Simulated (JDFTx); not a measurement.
# Th (Im-3m) in JDFTx: reference runs

How does Th come out in PBE? The cell is run as given and disturbed, then over a range of volumes.

Everything below comes from runs of JDFTx 1.7.0 (patched build). Logs are shortened: lines on timing, memory, paths and dates and some standing lists are left out, and cuts for length are marked. The log counts tension as positive stress, the text compression.

## Step 1: The structure

Symmetry: Im-3m, No. 229, cubic system. The conventional cell has a = 4.110 Å, b = 4.110 Å, c = 4.110 Å, α = 90.00°, β = 90.00°, γ = 90.00°. Around Th (site symmetry m-3m) lie 8 Th at 3.56 Å.

This isn't the form of Th at room conditions, which is fcc.

## Step 2: Single point, PBE

File Th.in:

```
lattice \
   -3.8833871861     3.8833871861     3.8833871861 \
    3.8833871861    -3.8833871861     3.8833871861 \
    3.8833871861     3.8833871861    -3.8833871861
coords-type Lattice
ion Th     0.0000000000     0.0000000000     0.0000000000 1

ion-species pseudo/Th.upf
elec-cutoff 35
elec-ex-corr gga-PBE
kpoint-folding 9 9 9
elec-smearing Fermi 0.0018374661
elec-n-bands 17
electronic-SCF nIterations 100 energyDiffThreshold 1e-09
electronic-minimize nIterations 30 energyDiffThreshold 1e-7
converge-empty-states yes
forces-output-coords Cartesian

dump-name run.$VAR
dump End Ecomponents EigStats BandEigs Kpoints Forces Stress ElecDensity Dtot KEdensity
```

Potentials or basis: unnamed-code-NC-SR-PBE.

Started as:

```
jdftx -c 1 -i Th.in -o Th.out
```

The program printed:

```text
[... set-up lines left out ...]
LCAOMinimize: Iter:   0  F: -170.7917881824448898  |grad|_K:  2.591e-03  alpha:  1.000e+00
	FillingsUpdate:  mu: +0.639849239  nElectrons: 22.000000
LCAOMinimize: Iter:   1  F: -170.8432255005235447  |grad|_K:  5.404e-04  alpha:  6.784e-01  linmin: -9.070e-02  cgtest:  7.971e-01
LCAOMinimize: Encountered beta<0, resetting CG.
[... 12 lines of inner loops ...]
	FillingsUpdate:  mu: +0.644139256  nElectrons: 22.000000
LCAOMinimize: Iter:   6  F: -170.8454769944731595  |grad|_K:  7.882e-09  alpha:  9.246e-01  linmin: -4.833e-02  cgtest:  6.161e-01
LCAOMinimize: Encountered beta<0, resetting CG.
LCAOMinimize: Converged (|Delta F|<1.000000e-06 for 2 iters).

-------- Electronic minimization -----------
Will mix electronic density at each iteration.
	FillingsUpdate:  mu: +0.644139256  nElectrons: 22.000000
	FillingsUpdate:  mu: +0.639889539  nElectrons: 22.000000
SCF: Cycle:  0   F: -170.861853945671413   dF: -1.638e-02   |Residual|: 1.261e-02   |deigs|: 2.618e-03
	FillingsUpdate:  mu: +0.638596080  nElectrons: 22.000000
SCF: Cycle:  1   F: -170.862437864446804   dF: -5.839e-04   |Residual|: 6.016e-03   |deigs|: 4.230e-03
	FillingsUpdate:  mu: +0.637624070  nElectrons: 22.000000
SCF: Cycle:  2   F: -170.862515946485360   dF: -7.808e-05   |Residual|: 1.331e-03   |deigs|: 3.319e-03
	FillingsUpdate:  mu: +0.637603199  nElectrons: 22.000000
SCF: Cycle:  3   F: -170.862524997745709   dF: -9.051e-06   |Residual|: 2.346e-04   |deigs|: 1.636e-04
	FillingsUpdate:  mu: +0.637590436  nElectrons: 22.000000
SCF: Cycle:  4   F: -170.862528756405396   dF: -3.759e-06   |Residual|: 1.834e-04   |deigs|: 2.061e-05
	FillingsUpdate:  mu: +0.637565781  nElectrons: 22.000000
SCF: Cycle:  5   F: -170.862531587333478   dF: -2.831e-06   |Residual|: 1.031e-04   |deigs|: 1.015e-04
	FillingsUpdate:  mu: +0.637555447  nElectrons: 22.000000
SCF: Cycle:  6   F: -170.862533034175669   dF: -1.447e-06   |Residual|: 4.614e-05   |deigs|: 5.165e-05
	FillingsUpdate:  mu: +0.637558917  nElectrons: 22.000000
SCF: Cycle:  7   F: -170.862534376661273   dF: -1.342e-06   |Residual|: 1.480e-04   |deigs|: 2.636e-05
	FillingsUpdate:  mu: +0.637548691  nElectrons: 22.000000
SCF: Cycle:  8   F: -170.862535134912946   dF: -7.583e-07   |Residual|: 1.077e-04   |deigs|: 4.341e-05
	FillingsUpdate:  mu: +0.637525882  nElectrons: 22.000000
SCF: Cycle:  9   F: -170.862535571598244   dF: -4.367e-07   |Residual|: 9.683e-05   |deigs|: 1.056e-04
	FillingsUpdate:  mu: +0.637544198  nElectrons: 22.000000
SCF: Cycle: 10   F: -170.862535960620932   dF: -3.890e-07   |Residual|: 1.362e-04   |deigs|: 8.315e-05
	FillingsUpdate:  mu: +0.637546748  nElectrons: 22.000000
SCF: Cycle: 11   F: -170.862536171352616   dF: -2.107e-07   |Residual|: 2.009e-04   |deigs|: 1.172e-05
	FillingsUpdate:  mu: +0.637544262  nElectrons: 22.000000
SCF: Cycle: 12   F: -170.862536350414388   dF: -1.791e-07   |Residual|: 2.097e-04   |deigs|: 1.066e-05
	FillingsUpdate:  mu: +0.637542854  nElectrons: 22.000000
SCF: Cycle: 13   F: -170.862536470575805   dF: -1.202e-07   |Residual|: 2.206e-04   |deigs|: 6.217e-06
	FillingsUpdate:  mu: +0.637538892  nElectrons: 22.000000
SCF: Cycle: 14   F: -170.862536584176240   dF: -1.136e-07   |Residual|: 2.063e-04   |deigs|: 1.594e-05
	FillingsUpdate:  mu: +0.637536196  nElectrons: 22.000000
SCF: Cycle: 15   F: -170.862536657162224   dF: -7.299e-08   |Residual|: 1.968e-04   |deigs|: 1.177e-05
	FillingsUpdate:  mu: +0.637536346  nElectrons: 22.000000
SCF: Cycle: 16   F: -170.862536700794180   dF: -4.363e-08   |Residual|: 2.266e-04   |deigs|: 1.419e-06
	FillingsUpdate:  mu: +0.637534291  nElectrons: 22.000000
SCF: Cycle: 17   F: -170.862536757387375   dF: -5.659e-08   |Residual|: 2.139e-04   |deigs|: 9.501e-06
	FillingsUpdate:  mu: +0.637536488  nElectrons: 22.000000
SCF: Cycle: 18   F: -170.862536769719242   dF: -1.233e-08   |Residual|: 2.441e-04   |deigs|: 9.112e-06
	FillingsUpdate:  mu: +0.637527395  nElectrons: 22.000000
SCF: Cycle: 19   F: -170.862536823432350   dF: -5.371e-08   |Residual|: 1.751e-04   |deigs|: 3.949e-05
	FillingsUpdate:  mu: +0.637509991  nElectrons: 22.000000
SCF: Cycle: 20   F: -170.862536867896296   dF: -4.446e-08   |Residual|: 2.207e-05   |deigs|: 7.837e-05
	FillingsUpdate:  mu: +0.637500235  nElectrons: 22.000000
SCF: Cycle: 21   F: -170.862536873645723   dF: -5.749e-09   |Residual|: 6.460e-05   |deigs|: 4.079e-05
	FillingsUpdate:  mu: +0.637500007  nElectrons: 22.000000
SCF: Cycle: 22   F: -170.862536885747801   dF: -1.210e-08   |Residual|: 6.391e-05   |deigs|: 1.107e-06
	FillingsUpdate:  mu: +0.637506823  nElectrons: 22.000000
SCF: Cycle: 23   F: -170.862536900166305   dF: -1.442e-08   |Residual|: 7.268e-06   |deigs|: 2.972e-05
	FillingsUpdate:  mu: +0.637515066  nElectrons: 22.000000
SCF: Cycle: 24   F: -170.862536902820068   dF: -2.654e-09   |Residual|: 6.929e-05   |deigs|: 3.515e-05
	FillingsUpdate:  mu: +0.637515413  nElectrons: 22.000000
SCF: Cycle: 25   F: -170.862536908035082   dF: -5.215e-09   |Residual|: 7.695e-05   |deigs|: 1.470e-06
	FillingsUpdate:  mu: +0.637506160  nElectrons: 22.000000
SCF: Cycle: 26   F: -170.862536920530687   dF: -1.250e-08   |Residual|: 3.651e-06   |deigs|: 3.963e-05
	FillingsUpdate:  mu: +0.637506676  nElectrons: 22.000000
SCF: Cycle: 27   F: -170.862536923649174   dF: -3.118e-09   |Residual|: 7.310e-06   |deigs|: 2.127e-06
	FillingsUpdate:  mu: +0.637506136  nElectrons: 22.000000
SCF: Cycle: 28   F: -170.862536927624177   dF: -3.975e-09   |Residual|: 4.382e-06   |deigs|: 2.331e-06
	FillingsUpdate:  mu: +0.637506188  nElectrons: 22.000000
SCF: Cycle: 29   F: -170.862536930597116   dF: -2.973e-09   |Residual|: 6.089e-06   |deigs|: 3.963e-07
	FillingsUpdate:  mu: +0.637506170  nElectrons: 22.000000
SCF: Cycle: 30   F: -170.862536933196964   dF: -2.600e-09   |Residual|: 6.524e-06   |deigs|: 3.665e-07
	FillingsUpdate:  mu: +0.637506547  nElectrons: 22.000000
SCF: Cycle: 31   F: -170.862536935729679   dF: -2.533e-09   |Residual|: 1.058e-05   |deigs|: 1.638e-06
	FillingsUpdate:  mu: +0.637507699  nElectrons: 22.000000
SCF: Cycle: 32   F: -170.862536937666761   dF: -1.937e-09   |Residual|: 2.123e-05   |deigs|: 4.833e-06
	FillingsUpdate:  mu: +0.637507544  nElectrons: 22.000000
SCF: Cycle: 33   F: -170.862536939500757   dF: -1.834e-09   |Residual|: 2.098e-05   |deigs|: 7.663e-07
	FillingsUpdate:  mu: +0.637507007  nElectrons: 22.000000
SCF: Cycle: 34   F: -170.862536941350243   dF: -1.849e-09   |Residual|: 1.809e-05   |deigs|: 2.296e-06
	FillingsUpdate:  mu: +0.637507575  nElectrons: 22.000000
SCF: Cycle: 35   F: -170.862536942459940   dF: -1.110e-09   |Residual|: 2.374e-05   |deigs|: 2.450e-06
	FillingsUpdate:  mu: +0.637507338  nElectrons: 22.000000
SCF: Cycle: 36   F: -170.862536943749120   dF: -1.289e-09   |Residual|: 2.263e-05   |deigs|: 1.073e-06
	FillingsUpdate:  mu: +0.637505717  nElectrons: 22.000000
SCF: Cycle: 37   F: -170.862536945219460   dF: -1.470e-09   |Residual|: 9.352e-06   |deigs|: 6.973e-06
	FillingsUpdate:  mu: +0.637505680  nElectrons: 22.000000
SCF: Cycle: 38   F: -170.862536945964166   dF: -7.447e-10   |Residual|: 9.983e-06   |deigs|: 2.390e-07
	FillingsUpdate:  mu: +0.637504084  nElectrons: 22.000000
SCF: Cycle: 39   F: -170.862536946899951   dF: -9.358e-10   |Residual|: 2.803e-06   |deigs|: 6.750e-06
SCF: Converged (|Delta E|<1.000000e-09 for 2 iters).

Setting wave functions to eigenvectors of Hamiltonian
Converging empty states (this may take a while): |deigs|: 2.756e-06

# Stress tensor in Cartesian coordinates [Eh/a0^3]:
[  0.000116102            0            0  ]
[            0  0.000116102            0  ]
[            0            0  0.000116102  ]

# Ionic positions in lattice coordinates:
ion Th   0.000000000000000   0.000000000000000   0.000000000000000 1

# Forces in Cartesian coordinates:
force Th  -0.000000000000000  -0.000000000000000  -0.000000000000000 1

# Energy components:
   Eewald =     -113.3925684687590802
       EH =       37.1009581920260487
     Eloc =     -126.3764756230636834
      Enl =      -14.5265893025222077
      Exc =      -17.9775375345574453
 Exc_core =        2.5973718455215580
       KE =       61.7130931841261088
-------------------------------------
     Etot =     -170.8617477072287159
       TS =        0.0007892396712326
-------------------------------------
        F =     -170.8625369468999509

IonicMinimize: Iter:   0  F: -170.862536946899951  |grad|_K:  0.000e+00
IonicMinimize: Converged (|grad|_K<1.000000e-04).

#--- Lowdin population analysis ---
# oxidation-state Th +0.011

Dumping 'run.eigStats' ...
	eMin: -2.446054 at state 34 ( [ +0.444444 +0.444444 -0.444444 ] spin 0 )
	HOMO: +0.636981 at state 2 ( [ +0.000000 +0.000000 +0.222222 ] spin 0 )
	mu  : +0.637505
	LUMO: +0.638075 at state 5 ( [ +0.000000 +0.111111 +0.111111 ] spin 0 )
	eMax: +0.749782 at state 34 ( [ +0.444444 +0.444444 -0.444444 ] spin 0 )
	HOMO-LUMO gap: +0.001094
	Optical gap  : +0.003168 at state 2 ( [ +0.000000 +0.000000 +0.222222 ] spin 0 )
Done!
```

Wall time 2.3 min (1 thread of Arm Neoverse V1, shared host); peak memory 0.1 GiB.

What came out:

```yaml
Free_energy: -4649.4065 eV
Pressure: -3.4 GPa
Band_gap_on_the_k_mesh: none (metal or under the smearing width)
```

Caveat: spin-orbit coupling is left out, which moves the levels of the heavy elements.

## Step 3: Single point, PBE (cell strained at random at fixed volume)

File Th.in:

```
lattice \
   -4.0200427308     3.9038113461     4.0533245873 \
    3.7647785259    -3.7541771623     3.7874590188 \
    3.9625062395     3.8356716015    -3.9519029862
coords-type Lattice
ion Th     0.0086600000     0.0014340000     0.0119440000 1

ion-species pseudo/Th.upf
elec-cutoff 35
elec-ex-corr gga-PBE
kpoint-folding 9 9 9
elec-smearing Fermi 0.0018374661
elec-n-bands 17
electronic-SCF nIterations 100 energyDiffThreshold 1e-09
electronic-minimize nIterations 30 energyDiffThreshold 1e-7
converge-empty-states yes
forces-output-coords Cartesian

dump-name run.$VAR
dump End Ecomponents EigStats BandEigs Kpoints Forces Stress
```

Potentials or basis: unnamed-code-NC-SR-PBE.

Started as:

```
jdftx -c 1 -i Th.in -o Th.out
```

The program printed:

```text
[... set-up lines left out ...]
LCAOMinimize: Iter:   0  F: -170.7920488319977608  |grad|_K:  8.006e-04  alpha:  1.000e+00
	FillingsUpdate:  mu: +0.639563736  nElectrons: 22.000000
LCAOMinimize: Iter:   1  F: -170.8432800108819549  |grad|_K:  1.747e-04  alpha:  6.720e-01  linmin: -9.485e-02  cgtest:  7.957e-01
LCAOMinimize: Encountered beta<0, resetting CG.
[... 11 lines of inner loops ...]
LCAOMinimize: Iter:   5  F: -170.8457368546933139  |grad|_K:  2.323e-07  alpha:  5.635e-01  linmin: -2.657e-04  cgtest:  3.013e-03
	FillingsUpdate:  mu: +0.644064536  nElectrons: 22.000000
LCAOMinimize: Iter:   6  F: -170.8457368581361777  |grad|_K:  4.083e-08  alpha:  6.613e-01  linmin:  5.970e-04  cgtest: -1.020e-02
LCAOMinimize: Converged (|Delta F|<1.000000e-06 for 2 iters).

-------- Electronic minimization -----------
Will mix electronic density at each iteration.
	FillingsUpdate:  mu: +0.644064536  nElectrons: 22.000000
	FillingsUpdate:  mu: +0.639954292  nElectrons: 22.000000
SCF: Cycle:  0   F: -170.861971633348077   dF: -1.623e-02   |Residual|: 1.262e-02   |deigs|: 2.588e-03
	FillingsUpdate:  mu: +0.638653864  nElectrons: 22.000000
SCF: Cycle:  1   F: -170.862584872487190   dF: -6.132e-04   |Residual|: 6.001e-03   |deigs|: 4.215e-03
	FillingsUpdate:  mu: +0.637690219  nElectrons: 22.000000
SCF: Cycle:  2   F: -170.862654141204303   dF: -6.927e-05   |Residual|: 1.337e-03   |deigs|: 3.270e-03
	FillingsUpdate:  mu: +0.637701716  nElectrons: 22.000000
SCF: Cycle:  3   F: -170.862666330759112   dF: -1.219e-05   |Residual|: 3.824e-04   |deigs|: 2.586e-04
	FillingsUpdate:  mu: +0.637662111  nElectrons: 22.000000
SCF: Cycle:  4   F: -170.862671773846898   dF: -5.443e-06   |Residual|: 1.661e-04   |deigs|: 9.972e-05
	FillingsUpdate:  mu: +0.637666778  nElectrons: 22.000000
SCF: Cycle:  5   F: -170.862674951855439   dF: -3.178e-06   |Residual|: 1.896e-04   |deigs|: 1.447e-05
	FillingsUpdate:  mu: +0.637647896  nElectrons: 22.000000
SCF: Cycle:  6   F: -170.862677510080715   dF: -2.558e-06   |Residual|: 8.004e-05   |deigs|: 7.232e-05
	FillingsUpdate:  mu: +0.637648434  nElectrons: 22.000000
SCF: Cycle:  7   F: -170.862679174936687   dF: -1.665e-06   |Residual|: 1.683e-04   |deigs|: 5.819e-06
[... 69 lines left out ...]
SCF: Cycle: 42   F: -170.862685647227551   dF: -1.784e-09   |Residual|: 1.936e-05   |deigs|: 5.606e-07
	FillingsUpdate:  mu: +0.637566652  nElectrons: 22.000000
SCF: Cycle: 43   F: -170.862685648817404   dF: -1.590e-09   |Residual|: 1.972e-05   |deigs|: 5.558e-07
	FillingsUpdate:  mu: +0.637566515  nElectrons: 22.000000
SCF: Cycle: 44   F: -170.862685650108830   dF: -1.291e-09   |Residual|: 1.975e-05   |deigs|: 6.368e-07
	FillingsUpdate:  mu: +0.637566588  nElectrons: 22.000000
SCF: Cycle: 45   F: -170.862685651203606   dF: -1.095e-09   |Residual|: 2.152e-05   |deigs|: 4.312e-07
	FillingsUpdate:  mu: +0.637566224  nElectrons: 22.000000
SCF: Cycle: 46   F: -170.862685652543348   dF: -1.340e-09   |Residual|: 1.925e-05   |deigs|: 1.610e-06
	FillingsUpdate:  mu: +0.637565795  nElectrons: 22.000000
SCF: Cycle: 47   F: -170.862685653575426   dF: -1.032e-09   |Residual|: 1.621e-05   |deigs|: 1.856e-06
	FillingsUpdate:  mu: +0.637565555  nElectrons: 22.000000
SCF: Cycle: 48   F: -170.862685654494328   dF: -9.189e-10   |Residual|: 1.498e-05   |deigs|: 1.092e-06
	FillingsUpdate:  mu: +0.637564999  nElectrons: 22.000000
SCF: Cycle: 49   F: -170.862685655292154   dF: -7.978e-10   |Residual|: 1.091e-05   |deigs|: 2.390e-06
SCF: Converged (|Delta E|<1.000000e-09 for 2 iters).

Setting wave functions to eigenvectors of Hamiltonian
Converging empty states (this may take a while): |deigs|: 9.646e-06

# Stress tensor in Cartesian coordinates [Eh/a0^3]:
[  8.48433e-05  5.91061e-06 -2.16292e-05  ]
[  5.91061e-06  0.000155946   1.7913e-06  ]
[ -2.16292e-05   1.7913e-06  0.000102773  ]

# Ionic positions in lattice coordinates:
ion Th   0.008660000000000   0.001434000000000   0.011944000000000 1

# Forces in Cartesian coordinates:
force Th   0.000000000000000   0.000000000000000   0.000000000000000 1

# Energy components:
   Eewald =     -113.3755961940016164
       EH =       37.1189928566634677
     Eloc =     -126.4147676918849896
      Enl =      -14.5257825993500767
      Exc =      -17.9782073175263619
 Exc_core =        2.5973713997646581
       KE =       61.7160302228867792
-------------------------------------
     Etot =     -170.8619593234481329
       TS =        0.0007263318440192
-------------------------------------
        F =     -170.8626856552921538

IonicMinimize: Iter:   0  F: -170.862685655292154  |grad|_K:  0.000e+00
IonicMinimize: Converged (|grad|_K<1.000000e-04).

#--- Lowdin population analysis ---
# oxidation-state Th +0.011

Dumping 'run.eigStats' ...
	eMin: -2.446139 at state 333 ( [ +0.444444 -0.444444 +0.444444 ] spin 0 )
	HOMO: +0.637559 at state 12 ( [ +0.000000 +0.111111 -0.222222 ] spin 0 )
	mu  : +0.637563
	LUMO: +0.637638 at state 52 ( [ +0.111111 +0.111111 +0.222222 ] spin 0 )
	eMax: +0.750434 at state 333 ( [ +0.444444 -0.444444 +0.444444 ] spin 0 )
	HOMO-LUMO gap: +0.000079
	Optical gap  : +0.003177 at state 42 ( [ +0.111111 +0.000000 +0.111111 ] spin 0 )
Done!
```

Run time: 31 min. Hardware: 1 thread of Arm Neoverse V1, shared host; peak memory 0.71 GiB.

Results:

```
Free energy            : -4649.4105 eV
Pressure               : -3.4 GPa
Band gap on the k mesh : none (metal or under the smearing width)
```

Caveat: spin-orbit coupling is left out, which moves the levels of the heavy elements.

## Step 4: Equation of state, PBE, 33.32 Å³/atom (volume scaled by 0.96)

File Th.in:

```
lattice \
   -3.8309025471     3.8309025471     3.8309025471 \
    3.8309025471    -3.8309025471     3.8309025471 \
    3.8309025471     3.8309025471    -3.8309025471
coords-type Lattice
ion Th     0.0000000000     0.0000000000     0.0000000000 1

ion-species pseudo/Th.upf
elec-cutoff 35
elec-ex-corr gga-PBE
kpoint-folding 9 9 9
elec-smearing Fermi 0.0018374661
elec-n-bands 17
electronic-SCF nIterations 100 energyDiffThreshold 1e-09
electronic-minimize nIterations 30 energyDiffThreshold 1e-7
forces-output-coords Cartesian

dump-name run.$VAR
dump End Ecomponents EigStats BandEigs Kpoints Forces Stress
```

Started as:

```
jdftx -c 1 -i Th.in -o Th.out
```

It took 2.1 min on 1 thread of Arm Neoverse V1, shared host; peak memory 0.1 GiB.

It converged, with:

| Item | Value |
| --- | --- |
| Free energy | -4649.4283 eV |
| Pressure | -1.6 GPa |
| Band gap on the k mesh | none (metal or under the smearing width) |

Caveat: spin-orbit coupling is left out, which moves the levels of the heavy elements.

## Step 5: Equation of state, PBE, 34.02 Å³/atom (volume scaled by 0.98)

File Th.in:

```
lattice \
   -3.8573233995     3.8573233995     3.8573233995 \
    3.8573233995    -3.8573233995     3.8573233995 \
    3.8573233995     3.8573233995    -3.8573233995
coords-type Lattice
ion Th     0.0000000000     0.0000000000     0.0000000000 1

ion-species pseudo/Th.upf
elec-cutoff 35
elec-ex-corr gga-PBE
kpoint-folding 9 9 9
elec-smearing Fermi 0.0018374661
elec-n-bands 17
electronic-SCF nIterations 100 energyDiffThreshold 1e-09
electronic-minimize nIterations 30 energyDiffThreshold 1e-7
forces-output-coords Cartesian

dump-name run.$VAR
dump End Ecomponents EigStats BandEigs Kpoints Forces Stress ElecDensity Dtot KEdensity
```

Started as:

```
jdftx -c 1 -i Th.in -o Th.out
```

It took 2.1 min on 1 thread of Arm Neoverse V1, shared host; peak memory 0.1 GiB.

The run converged. Its results:

| Quantity | Value |
| --- | --- |
| Free energy | -4649.4194 eV |
| Pressure | -2.5 GPa |
| Band gap on the k mesh | none (metal or under the smearing width) |

Caveat: spin-orbit coupling is left out, which moves the levels of the heavy elements.

## Step 6: Equation of state, PBE, 34.71 Å³/atom

Changes to Th.in since step 5:

```diff
@@ -1,5 +1,5 @@
 lattice \
-   -3.8573233995     3.8573233995     3.8573233995 \
-    3.8573233995    -3.8573233995     3.8573233995 \
-    3.8573233995     3.8573233995    -3.8573233995
+   -3.8833871861     3.8833871861     3.8833871861 \
+    3.8833871861    -3.8833871861     3.8833871861 \
+    3.8833871861     3.8833871861    -3.8833871861
 coords-type Lattice
```

Potentials or basis: unnamed-code-NC-SR-PBE.

Started as:

```
jdftx -c 1 -i Th.in -o Th.out
```

It took 2.3 min on 1 thread of Arm Neoverse V1, shared host; peak memory 0.1 GiB.

It converged, with:

- Free energy: -4649.4065 eV
- Pressure: -3.4 GPa
- Band gap on the k mesh: none (metal or under the smearing width)

Caveat: spin-orbit coupling is left out, which moves the levels of the heavy elements.

(Part 1 of 2 ends here.)
